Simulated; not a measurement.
**CaTl: input and output**

The input, for the program (plane waves, PAW):

```yaml
crystal:
  lattice:
    - [3.890383, 0.0, 0.0]
    - [0.0, 3.890383, 0.0]
    - [0.0, 0.0, 3.890383]
  atoms:
    - { symbol: Ca, position: [0.0, 0.0, 0.0] }
    - { symbol: Tl, position: [0.5, 0.5, 0.5] }
  symmetry: { tolerance: 0.0003 }
kpoints:
  mp_grid: { grid: [9, 9, 9], shift: [0, 0, 0] }
  band_path:
    path:
      - [0.0, 0.0, 0.0]
      - [0.0, 0.5, 0.0]
      - [0.5, 0.5, 0.0]
      - [0.0, 0.0, 0.0]
      - [0.5, 0.5, 0.5]
      - [0.0, 0.5, 0.0]
      - [0.5, 0.5, 0.5]
      - [0.5, 0.5, 0.0]
    npoints: 8
magnetization:
  spin_polarized: false
scf:
  occupations: { method: fermi_dirac }
  lower_state_search: "off"
  max_iter: 200
hamiltonian:
  pseudopotentials: { kind: paw }
  xc: r2scan
basis:
  ecutwfc: 500
  fft_grid_basis: typed
output:
  forces: true
  stress: true
  eigenvalues: true
  bader: true
  populations: true
  elf: true
  write_potential: true
  volumetric_format: npy
  dos:
    e_range: [-12, 8]
    de: 0.05
    projected: { site_lists: { Ca: [Ca], Tl: [Tl] } }
checkpoint:
  read: saved_state
```

The run starts from an earlier solution of this cell. 

Parts of the output:

```
Pseudopotentials: kind: paw
Pseudopotential: Ca, paw, valence charge 10, recommended cutoff 500 eV (meta_gga), Ca.paw
Pseudopotential: Tl, paw, valence charge 13, recommended cutoff 500 eV (meta_gga), Tl.paw
Functional definition: r2SCAN
  exchange = r2scan_x(k0 = k0, k1 = k1, a1 = a1)
  correlation = r2scan_c
Crystal: 2 atoms, lattice volume = 58.881 Å³
Basis set: ecut = 500 eV, 1503 PW (Γ), exchange–correlation on 120×120×120 points (64 copies of the dense FFT grid, shifted against one another)
Bands: 16, of which v1, the nominal top of the filled ones, is band 12 counted from 1 (11 counted from 0)
Symmetry: 48 space group operations
Space group: Pm-3m (ITA 221), of the structure as read, at distance tolerance 1.2e-3 Å
k-points: 35 of 729
Initial density: read from a saved state, or passed on in memory by an earlier SCF of this step, an earlier step, the calling program or the single point that the run made first
Functional: x = r2scan, c = r2scan; τ floored in thin density (d = 2e-4 eV/Å³)
Free energy (F): -13281.3186 eV
Harris-Foulkes:  -13281.3186 eV  (|F-HF|=1.73e-8)
Internal energy: -13281.2819 eV  (E = F + TS)
E sigma→0 (E₀):  -13281.3002 eV
Entropy (-TS):   -0.0367 eV (-18.356 meV/atom)
Fermi energy:    8.9269 eV
--- Per-component energies (eV) ---
  E_band       = -159.8378
  E_kinetic    = 612.5274
  E_local      = -1646.2373  (includes V_loc(G=0)·N_el)
  E_nonlocal   = 379.4998
  E_hartree    = 581.7746
  E_xc         = -354.3074
  E_vxc        = -350.0739  (∫ρ·V_xc dr)
  E_paw        = -11056.9929  (= ΣΔE_a)
  E_vpaw       = -343.2208  (= ΣTr[D̂ρ^β])
  E_aug_tail   = 0.0000  (compensation charges beyond the density's cutoff)
  E_vtau       = 24.1212  (kinetic-family band-sum trace: ∫τ·v_τ [+ j·A + Jᵃ·Aᵃ] dr)
  E_ewald      = -1798.3653
  E_core_change = 0.8191  (= ΣΔE_core)
  E_smearing   = -0.0367  (= −TS)
--- Stress (GPa, compression-positive) ---
       -0.7090       0.0000       0.0000
        0.0000      -0.7090       0.0000
        0.0000       0.0000      -0.7090
  P = ⅓ Tr σ = -0.7090 GPa (-7.090 kbar)
```

Origin: a database entry at a rescaled volume.

Time and hardware: the run behind this (2 atoms in its input) took 15 s on one thread (processor not recorded). The program was a development build.
